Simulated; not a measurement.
Runs of the program on BaTiO3. The typed cell holds 10 atoms: a = 3.803 Å, b = 4.131 Å, c = 7.975 Å, α = 89.10°, β = 88.33°, γ = 89.36°.

```csv
task,level,U,cell,cutoff (eV),hubbard projectors,double counting,gap on the mesh (eV),pressure (GPa),relaxed volume (Å³/atom)
relaxation of cell and atoms,PBE+D3(BJ),-,relaxed,420,-,-,(a),0.0,12.97
single point,PBE,-,as given,300,-,-,0.33,36.2,-
relaxation of cell and atoms,r2SCAN+D3(BJ),-,relaxed,500,-,-,(b),0.0,12.85
relaxation of cell and atoms,PBEsol+U,Ti d U = 5 eV,relaxed,420,ortho-atomic (the default),fll (the default),2.42,0.0,12.64
```

Alike in all rows: potentials or basis built-in PAW; no spin polarisation; k mesh 7 × 7 × 4; smearing fermi-dirac 0.05 eV.

Problem. Estimate the missing entries.

Solution. (a) 2.47; (b) 2.82.

Caveats: odd divisions of the mesh miss points on the zone boundary, where band edges often lie, so the gap on the mesh can be too wide; spin-orbit coupling is left out, which moves the levels of the heavy elements; the plane-wave basis is chosen anew once the cell has moved, so the energies of steps on either side of that aren't comparable (some runs); the PAW data sets come from PBE, with cores solved anew for the run's functional, which leaves a small shift of forces and pressure (some runs); the pressure on the cell as given is tens of GPa (some runs); the pressure holds a Pulay correction of +23.8 GPa for the finite cutoff (some runs); forces of over 1 eV/Å show positions far from the minimum, so gaps and moduli don't describe the material at rest (some runs).

A k mesh can miss the band edges, and the runs leave out spin-orbit coupling on Ba.

Wall times with 10 atoms in the input: PBE single point, 18 s; PBE+D3(BJ) cell relaxation, 7.7 min; PBEsol+U cell relaxation, 8.8 min; r2SCAN+D3(BJ) cell relaxation, 15 min. They ran on 4 threads of Intel Xeon at 2.5 GHz (Skylake/Cascade Lake). Launch command: `dft run input.yaml --threads 4 --pin off --max-ram 11264MiB --backend cpu --events-out ev --progress --plain --runs-dir out`. Each time covers all that its run computed. The hosts were shared, so the times are rough. The program was a development build.
